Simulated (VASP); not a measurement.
# HfSiO4 (Hafnon) (I4_1/amd) in VASP: further runs, part 2 of 3

VASP 6.6.1. Earlier steps stand in the parts before.

## 3. Relaxation of cell and atoms, PBE+D3(BJ)

This run uses another cell than the first one, of 10.73 Å³/atom, 0.980 times its volume.

The input, INCAR:

```
ALGO     = Normal         # electronic algorithm
EDIFF    = 1E-6           # SCF threshold, eV
EDIFFG   = -0.01          # ionic threshold
ENCUT    = 600            # plane-wave cutoff, eV
GGA      = PE             # functional
IBRION   = 2              # ionic algorithm
ISIF     = 3              # what is computed and relaxed
ISMEAR   = 0              # smearing method
IVDW     = 12             # dispersion correction
KPAR     = 4            
LASPH    = True           # aspherical terms in the spheres
LCHARG   = False          # write CHGCAR
LREAL    = False          # projectors in reciprocal space
LWAVE    = False          # write WAVECAR
NELM     = 80             # most SCF steps
NSW      = 90             # ionic steps
PREC     = Accurate       # precision mode
SIGMA    = 0.03           # smearing width, eV
```

The input, KPOINTS:

```
k-points
0
Gamma
  6 6 6
```

The input, POSCAR:

```
HfSiO4
1.0
   -3.2862500000      3.2862500000      2.9816000000
    3.2862500000     -3.2862500000      2.9816000000
    3.2862500000      3.2862500000     -2.9816000000
Hf Si O
2 2 8
Direct
    0.7500000000      0.2500000000      0.5000000000
    0.0000000000      0.0000000000      0.0000000000
    0.2500000000      0.7500000000      0.5000000000
    0.5000000000      0.5000000000      0.0000000000
    0.1353000000      0.3198000000      0.8155000000
    0.0698000000      0.7543000000      0.6845000000
    0.5043000000      0.3198000000      0.1845000000
    0.0698000000      0.3853000000      0.3155000000
    0.6147000000      0.9302000000      0.6845000000
    0.6802000000      0.8647000000      0.1845000000
    0.2457000000      0.9302000000      0.3155000000
    0.6802000000      0.4957000000      0.8155000000
```

Potentials or basis: VASP PAW PBE potentials, release 64 (Hf_pv, Si, O).

Run with:

```
$ cat potpaw_PBE.64/Hf_pv/POTCAR potpaw_PBE.64/Si/POTCAR potpaw_PBE.64/O/POTCAR > POTCAR
$ mpirun -np 4 vasp_std > vasp.out
```

OUTCAR:

```text
EDIFF = 1E-6
   EDIFFG = -0.01
   ENCUT = 600
   GGA = PE
   IBRION = 2
   ISIF = 3
   ISMEAR = 0
   IVDW = 12
   LASPH = True
   LREAL = False
   NELM = 80
   NSW = 90
   PREC = Accurate
 IVDW          = 12

 ion  position               nearest neighbor table
   1  0.750  0.250  0.500-   5 2.11   7 2.11  10 2.11  12 2.11   9 2.26   6 2.26   8 2.26  11 2.26
                             3 2.98   3 2.98   2 3.61   2 3.61   2 3.61   2 3.61
   2  0.000  0.000  0.000-   6 2.11   8 2.11   9 2.11  11 2.11   7 2.26  10 2.26   5 2.26  12 2.26
                             4 2.98   4 2.98   1 3.61   1 3.61   1 3.61   1 3.61
   3  0.250  0.750  0.500-   6 1.62   8 1.62   9 1.62  11 1.62   1 2.98   1 2.98
   4  0.500  0.500  0.000-   5 1.62   7 1.62  10 1.62  12 1.62   2 2.98   2 2.98
   5  0.135  0.320  0.816-   4 1.62   1 2.11   2 2.26
   6  0.070  0.754  0.684-   3 1.62   2 2.11   1 2.26
   7  0.504  0.320  0.184-   4 1.62   1 2.11   2 2.26
   8  0.070  0.385  0.316-   3 1.62   2 2.11   1 2.26
   9  0.615  0.930  0.684-   3 1.62   2 2.11   1 2.26
  10  0.680  0.865  0.184-   4 1.62   1 2.11   2 2.26
  11  0.246  0.930  0.316-   3 1.62   2 2.11   1 2.26
  12  0.680  0.496  0.816-   4 1.62   1 2.11   2 2.26

  LATTYP: Found a body centered tetragonal cell.
 ALAT       =     6.5725000000
 C/A-ratio  =     0.9072955496

  Lattice vectors:

 A1 = (  -3.2862500000,   3.2862500000,   2.9816000000)
 A2 = (   3.2862500000,  -3.2862500000,   2.9816000000)
 A3 = (   3.2862500000,   3.2862500000,  -2.9816000000)

Analysis of symmetry for initial positions (statically):
=====================================================================
 Subroutine PRICEL returns:
 Original cell was already a primitive cell.

 Routine SETGRP: Setting up the symmetry group for a
 body centered tetragonal supercell.

 Subroutine GETGRP returns: Found 16 space group operations
 (whereof  8 operations were pure point group operations)
 out of a pool of 16 trial point group operations.

The static configuration has the point symmetry D_2d.
 The point group associated with its full space group is D_4h.

Analysis of symmetry for dynamics (positions and initial velocities):
=====================================================================
 Subroutine PRICEL returns:
 Original cell was already a primitive cell.

 Routine SETGRP: Setting up the symmetry group for a
 body centered tetragonal supercell.

 Subroutine GETGRP returns: Found 16 space group operations
 (whereof  8 operations were pure point group operations)
 out of a pool of 16 trial point group operations.

The dynamic configuration has the point symmetry D_2d.
[... 135 lines left out ...]
   ISMEAR =     0;   SIGMA  =   0.03  broadening in eV -4-tet -1-fermi 0-gaus
   EFERMI_NEDOS =   21; number of points for ismear=-14 and -15
   IALGO  =     38    algorithm
   IMIX   =      4    mixing-type and parameters
     AMIX     =   0.40;   BMIX     =  1.00
     AMIX_MAG =   1.60;   BMIX_MAG =  1.00
  volume/ion in A,a.u.               =      10.73        72.43
  Fermi-wavevector in a.u.,A,eV,Ry     =   1.373122  2.594825 25.653301  1.885464
  Thomas-Fermi vector in A             =   2.498668
   LORBIT       =      0    0 simple, 1 ext, 2 COOP (PROOUT), +10 PAW based schemes
   GGA     = PE    functional components
   LHFCALC =     F    Hartree Fock is set to
   AEXX    =    0.0000 exact exchange contribution
   IVDW    =    12    specifies the selected vdW correction
   LEPSILON=     F    determine dielectric tensor
   LRPA    =     F    only Hartree local field effects (RPA)
 conjugate gradient relaxation of ions
 non-spin polarized calculation
 Gauss-broadening in eV      SIGMA  =   0.03
  energy-cutoff  :      600.00
  volume of cell :      128.80
 maximum number of plane-waves:      4324
 NGX is ok and might be reduce to    48
   NGX = 23   NGY = 23   NGZ = 23

--------------------------------------- Ionic step        1  -------------------------------------------

 number of electron      76.0000006 magnetization

 Free energy of the ion-electron system (eV)
  ---------------------------------------------------
  ext. energy  EPLUGINS =         0.00000000
  ---------------------------------------------------
  free energy    TOTEN  =      -108.62496751 eV

  energy without entropy =     -108.62496751  energy(sigma->0) =     -108.62496751

------------------------ aborting loop because EDIFF is reached ----------------------------------------

 Edisp (eV)   -2.50470

 E8    (eV) :    -0.9988
[... 341 lines left out ...]
--------------------------------------- Ionic step        8  -------------------------------------------

 number of electron      76.0000009 magnetization

 Free energy of the ion-electron system (eV)
  ---------------------------------------------------
  ext. energy  EPLUGINS =         0.00000000
  ---------------------------------------------------
  free energy    TOTEN  =      -108.66519992 eV

  energy without entropy =     -108.66519992  energy(sigma->0) =     -108.66519992

 E-fermi :   3.4288     XC(G=0): -11.0673

 val. band max:        3.2610573205   @ k =   0.0000   0.0000   0.0000
 cond. band min:       8.6815219881   @ k =   0.3333   0.3333   0.1667
 fundamental gap:      5.4204646676
 Fermi energy:         3.4287924547

 k-point     1 :       0.0000    0.0000    0.0000
  band No.  band energies     occupation
      1     -26.0573      2.00000
      2     -26.0573      2.00000
      3     -25.9836      2.00000
      4     -25.9722      2.00000
      5     -25.8805      2.00000
      6     -25.8805      2.00000
[... 1141 lines left out ...]
     44      10.4884      0.00000
     45      11.1724      0.00000

 [... further k-points ...]

------------------------ aborting loop because EDIFF is reached ----------------------------------------

 Edisp (eV)   -2.48866

 E8    (eV) :    -0.9923
[... 35 lines left out ...]
  FREE ENERGIE OF THE ION-ELECTRON SYSTEM (eV)
  ---------------------------------------------------
  free  energy   TOTEN  =      -111.1538579752 eV

  energy  without entropy=     -111.1538579752  energy(sigma->0) =     -111.15385798

 reached required accuracy - stopping structural energy minimisation
```

Run time: 5.8 min. Hardware: 4 MPI ranks of Intel Xeon Platinum 8559C (Emerald Rapids), shared host; peak memory 0.47 GiB.

What came out:

| Quantity | Value |
| --- | --- |
| Free energy | -111.1539 eV |
| Relaxed volume | 10.80 Å³/atom |
| Relaxed cell | a = 5.532 Å, b = 5.532 Å, c = 5.532 Å, α = 107.02°, β = 107.02°, γ = 114.49° |
| Space group after relaxing (to 0.05 Å) | I4_1/amd (No. 141) |
| Energy gained by relaxing | 2.0 meV/atom |
| Ionic steps | 8 |
| Pressure after relaxing | 0.0 GPa |
| Largest force after relaxing | 0.009 eV/Å |
| Band gap on the k mesh | 5.42 eV, indirect (least direct gap 5.78 eV) |
| Dispersion energy per atom | -0.207 eV |

Forces on the atoms (eV/Å):
```
Hf   0.000  0.000  0.000
Hf   0.000  0.000  0.000
Si   0.000  0.000  0.000
Si   0.000  0.000  0.000
O    0.000  0.009  0.001
O   -0.009  0.000  0.001
O    0.000 -0.009  0.001
O    0.009  0.000  0.001
O    0.000 -0.009 -0.001
O   -0.009  0.000 -0.001
O    0.000  0.009 -0.001
O    0.009  0.000 -0.001
```

Step by step:
```tsv
step	energy change (eV)	largest force (eV/Å)	pressure (GPa)	volume (Å³)
1	0.0000	0.5257	2.28	128.80
2	0.0766	0.9877	-4.80	131.66
3	-0.0238	0.0264	-0.18	129.71
4	-0.0238	0.0297	-0.14	129.69
5	-0.0241	0.0103	0.10	129.53
6	-0.0241	0.0100	0.14	129.52
7	-0.0242	0.0089	-0.06	129.63
8	-0.0242	0.0086	0.00	129.60
```

Final structure:
```
Hf Si O
1.0
    -3.28993    3.28993    2.99339
     3.28993   -3.28993    2.99339
     3.28993    3.28993   -2.99339
Hf Si O
2 2 8
Direct
  0.75000 0.25000 0.50000
  0.00000 0.00000 0.00000
  0.25000 0.75000 0.50000
  0.50000 0.50000 0.00000
  0.13331 0.31868 0.81463
  0.06868 0.75405 0.68537
  0.50405 0.31868 0.18537
  0.06868 0.38331 0.31463
  0.61669 0.93132 0.68537
  0.68132 0.86669 0.18537
  0.24595 0.93132 0.31463
  0.68132 0.49595 0.81463
```

Caveat: spin-orbit coupling is left out, which moves the levels of the heavy elements. A hybrid or GW would open this gap; PBE tends to underestimate it.

## 4. Relaxation of cell and atoms, PBE+D3(BJ)

This run uses another cell than the first one, of 10.80 Å³/atom, 0.986 times its volume.

Changes to INCAR since step 3:

```diff
@@ -1,4 +1,4 @@
 ALGO     = Normal         # electronic algorithm
-EDIFF    = 1E-6           # SCF threshold, eV
-EDIFFG   = -0.01          # ionic threshold
+EDIFF    = 1E-7           # SCF threshold, eV
+EDIFFG   = -0.005         # ionic threshold
 ENCUT    = 600            # plane-wave cutoff, eV
```

KPOINTS is that of step 3.

The input, POSCAR:

```
HfSiO4                                  
1.0
   -3.2899276853      3.2899276853      2.9933911918
    3.2899276853     -3.2899276853      2.9933911918
    3.2899276853      3.2899276853     -2.9933911918
  Hf              Si              O             
     2     2     8
Direct
     0.7500000000000000    0.2500000000000000    0.5000000000000000
     0.0000000000000000    0.0000000000000000    0.0000000000000000
     0.2500000000000000    0.7500000000000000    0.5000000000000000
     0.5000000000000000    0.5000000000000000    0.0000000000000000
     0.1333135092030241    0.3186833335334002    0.8146301756696238
     0.0686833335334002    0.7540531578637764    0.6853698243303762
     0.5040531578637764    0.3186833335334002    0.1853698243303762
     0.0686833335334002    0.3833135092030240    0.3146301756696238
     0.6166864907969759    0.9313166664665997    0.6853698243303762
     0.6813166664665997    0.8666864907969759    0.1853698243303762
     0.2459468421362236    0.9313166664665997    0.3146301756696238
     0.6813166664665997    0.4959468421362235    0.8146301756696238
```

Run with:

```
$ cat potpaw_PBE.64/Hf_pv/POTCAR potpaw_PBE.64/Si/POTCAR potpaw_PBE.64/O/POTCAR > POTCAR
$ mpirun -np 4 vasp_std > vasp.out
```

It took 2.7 min on 4 MPI ranks of Intel Xeon Platinum 8559C (Emerald Rapids), shared host; peak memory 0.47 GiB.

Results (log left out):

* Free energy: -111.1564 eV
* Energy gained by relaxing: 0.0 meV/atom
* Ionic steps: 3
* Pressure after relaxing: 0.0 GPa
* Largest force after relaxing: 0.005 eV/Å
* Band gap on the k mesh: 5.42 eV, indirect (least direct gap 5.78 eV)
* Dispersion energy per atom: -0.207 eV

Forces in eV/Å, atoms in the order of the input:
```
Hf   0.000  0.000  0.000
Hf   0.000  0.000  0.000
Si   0.000  0.000  0.000
Si   0.000  0.000  0.000
O    0.000 -0.001 -0.004
O    0.001  0.000 -0.004
O    0.000  0.001 -0.004
O   -0.001  0.000 -0.004
O    0.000  0.001  0.004
O    0.001  0.000  0.004
O    0.000 -0.001  0.004
O   -0.001  0.000  0.004
```

Final structure:
```
CELL_PARAMETERS angstrom
-3.29005 3.29005 2.99308
3.29005 -3.29005 2.99308
3.29005 3.29005 -2.99308
ATOMIC_POSITIONS crystal
Hf 0.75000 0.25000 0.50000
Hf 0.00000 0.00000 0.00000
Si 0.25000 0.75000 0.50000
Si 0.50000 0.50000 0.00000
O 0.13335 0.31869 0.81466
O 0.06869 0.75403 0.68534
O 0.50403 0.31869 0.18534
O 0.06869 0.38335 0.31466
O 0.61665 0.93131 0.68534
O 0.68131 0.86665 0.18534
O 0.24597 0.93131 0.31466
O 0.68131 0.49597 0.81466
```

Levels at points of the mesh, in eV from the valence-band top:
| k point | band 35 | band 36 | band 37 | band 38 | band 39 | band 40 | band 41 | band 42 |
| --- | --- | --- | --- | --- | --- | --- | --- | --- |
| (0.00, 0.00, 0.00) | -0.57 | -0.57 | -0.55 | 0.00 | 5.81 | 6.11 | 6.12 | 6.21 |
| (0.50, 0.00, 0.00) | -0.94 | -0.82 | -0.27 | -0.19 | 5.69 | 5.83 | 6.56 | 6.74 |
| (0.50, 0.50, 0.00) | -0.92 | -0.92 | -0.60 | -0.60 | 5.43 | 5.43 | 6.51 | 6.51 |
| (0.50, 0.50, 0.50) | -1.10 | -1.10 | -0.87 | -0.87 | 6.29 | 6.29 | 6.58 | 6.58 |

Caveat: spin-orbit coupling is left out, which moves the levels of the heavy elements. A k mesh can miss the band edges.

## 5. Relaxation of cell and atoms, LDA

This run uses another cell than the first one, of 10.73 Å³/atom, 0.980 times its volume.

The input, INCAR:

```
SYSTEM = HfSiO4
PREC = Accurate
ENCUT = 600
EDIFF = 1E-6
ISMEAR = 0
SIGMA = 0.03
LREAL = .False.
LASPH = .True.
NELM = 80
ALGO = Normal
ISIF = 3
LWAVE = .False.
LCHARG = .False.
GGA = CA
IBRION = 2
NSW = 90
EDIFFG = -0.01
KPAR = 4
```

The input, KPOINTS:

```
Automatic mesh
0
Gamma
  6 6 6
  0 0 0
```

The input, POSCAR:

```
HfSiO4
1.0
   -3.2862500000      3.2862500000      2.9816000000
    3.2862500000     -3.2862500000      2.9816000000
    3.2862500000      3.2862500000     -2.9816000000
Hf Si O
2 2 8
Direct
    0.7500000000      0.2500000000      0.5000000000
    0.0000000000      0.0000000000      0.0000000000
    0.2500000000      0.7500000000      0.5000000000
    0.5000000000      0.5000000000      0.0000000000
    0.1353000000      0.3198000000      0.8155000000
    0.0698000000      0.7543000000      0.6845000000
    0.5043000000      0.3198000000      0.1845000000
    0.0698000000      0.3853000000      0.3155000000
    0.6147000000      0.9302000000      0.6845000000
    0.6802000000      0.8647000000      0.1845000000
    0.2457000000      0.9302000000      0.3155000000
    0.6802000000      0.4957000000      0.8155000000
```

Potentials or basis: VASP PAW LDA potentials, release 64 (Hf_pv, Si, O).

Run with:

```
$ cat potpaw_LDA.64/Hf_pv/POTCAR potpaw_LDA.64/Si/POTCAR potpaw_LDA.64/O/POTCAR > POTCAR
$ mpirun -np 4 vasp_std > vasp.out
```

Run time: 4.6 min. Hardware: 4 MPI ranks of Intel Xeon Platinum 8488C (Sapphire Rapids), shared host; peak memory 0.38 GiB.

The run converged. Its results:

```
Free energy                            : -119.1070 eV
Relaxed volume                         : 10.43 Å³/atom
Relaxed cell                           : a = 5.468 Å, b = 5.468 Å, c = 5.468 Å, α = 107.02°, β = 107.02°, γ = 114.48°
Space group after relaxing (to 0.05 Å) : I4_1/amd (No. 141)
Energy gained by relaxing              : 8.7 meV/atom
Ionic steps                            : 9
Pressure after relaxing                : 0.1 GPa
Largest force after relaxing           : 0.006 eV/Å
Band gap on the k mesh                 : 5.42 eV, indirect (least direct gap 5.82 eV)
```

Forces in eV/Å, atoms in the order of the input:
```
Hf   0.000  0.000  0.000
Hf   0.000  0.000  0.000
Si   0.000  0.000  0.000
Si   0.000  0.000  0.000
O    0.000 -0.001 -0.006
O    0.001  0.000 -0.006
O    0.000  0.001 -0.006
O   -0.001  0.000 -0.006
O    0.000  0.001  0.006
O    0.001  0.000  0.006
O    0.000 -0.001  0.006
O   -0.001  0.000  0.006
```

Stress tensor (GPa, compression positive):
```
0.10 0.00 0.00
0.00 0.10 0.00
0.00 0.00 0.01
```

The path:
| step | energy change (eV) | largest force (eV/Å) | pressure (GPa) | volume (Å³) |
| --- | --- | --- | --- | --- |
| 1 | 0.0000 | 0.5351 | -6.15 | 128.80 |
| 2 | 0.0114 | 0.4446 | 8.13 | 121.27 |
| 3 | -0.1026 | 0.1010 | 0.37 | 125.03 |
| 4 | -0.1026 | 0.0926 | 0.49 | 124.96 |
| 5 | -0.1020 | 0.1802 | -0.58 | 125.30 |
| 6 | -0.1039 | 0.0504 | 0.01 | 125.11 |
| 7 | -0.1045 | 0.0136 | -0.08 | 125.18 |
| 8 | -0.1045 | 0.0130 | -0.08 | 125.18 |
| 9 | -0.1045 | 0.0056 | 0.07 | 125.11 |

Final structure:
```yaml
crystal:
  lattice:
    - [-3.25143, 3.25143, 2.95855]
    - [3.25143, -3.25143, 2.95855]
    - [3.25143, 3.25143, -2.95855]
  atoms:
    - { symbol: Hf, position: [0.75000, 0.25000, 0.50000] }
    - { symbol: Hf, position: [0.00000, 0.00000, 0.00000] }
    - { symbol: Si, position: [0.25000, 0.75000, 0.50000] }
    - { symbol: Si, position: [0.50000, 0.50000, 0.00000] }
    - { symbol: O, position: [0.13202, 0.31757, 0.81444] }
    - { symbol: O, position: [0.06757, 0.75313, 0.68556] }
    - { symbol: O, position: [0.50313, 0.31757, 0.18556] }
    - { symbol: O, position: [0.06757, 0.38202, 0.31444] }
    - { symbol: O, position: [0.61798, 0.93243, 0.68556] }
    - { symbol: O, position: [0.68243, 0.86798, 0.18556] }
    - { symbol: O, position: [0.24687, 0.93243, 0.31444] }
    - { symbol: O, position: [0.68243, 0.49687, 0.81444] }
```

Levels at points of the mesh, in eV from the valence-band top:
| k point | band 35 | band 36 | band 37 | band 38 | band 39 | band 40 | band 41 | band 42 |
| --- | --- | --- | --- | --- | --- | --- | --- | --- |
| (0.00, 0.00, 0.00) | -0.58 | -0.55 | -0.55 | 0.00 | 5.87 | 6.21 | 6.22 | 6.35 |
| (0.50, 0.00, 0.00) | -0.98 | -0.87 | -0.28 | -0.17 | 5.74 | 5.90 | 6.73 | 6.93 |
| (0.50, 0.50, 0.00) | -0.97 | -0.97 | -0.65 | -0.65 | 5.42 | 5.42 | 6.63 | 6.63 |
| (0.50, 0.50, 0.50) | -1.15 | -1.15 | -0.84 | -0.84 | 6.42 | 6.42 | 6.76 | 6.76 |

Caveat: spin-orbit coupling is left out, which moves the levels of the heavy elements. A k mesh can miss the band edges.

(Continued in part 3 of 3.)
